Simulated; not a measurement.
## Au: the effect of functional

Au:

```
Au
1.0
     2.93816    0.00000    0.00000
    -1.46908    2.54452    0.00000
     0.00000    0.00000    4.94422
Au
2
Direct
  0.66667 0.33333 0.25000
  0.33333 0.66667 0.75000
```

This isn't the form of Au at room conditions, which is fcc.

The cell isn't the ideal one: volume scaled by 1.04.

Alike in all runs:

* Program: an electronic-structure code
* Task: single point
* Potentials or basis: all-electron LAPW, scalar-relativistic
* Cutoff: 238 eV (chosen from the basis error)
* Basis error allowed: 0.001 eV/atom
* k mesh: 11 × 11 × 6
* Occupations: fermi-dirac, width 0.05 eV
* Spin: no spin polarisation

One run gave: pressure -11.1 GPa. Which functional did it use?
A. PBEsol
B. r2SCAN
C. LDA

A.

| functional | pressure (GPa) |
| --- | --- |
| LDA | -15.2 |
| PBEsol | -11.1 |
| r2SCAN | -6.7 |

Time and hardware: 3 timed runs behind this (inputs of 2 atoms) took 30 to 42 s of wall time each, on one thread of Intel Xeon at 2.7 GHz. The hosts were shared, and the program was a development build.
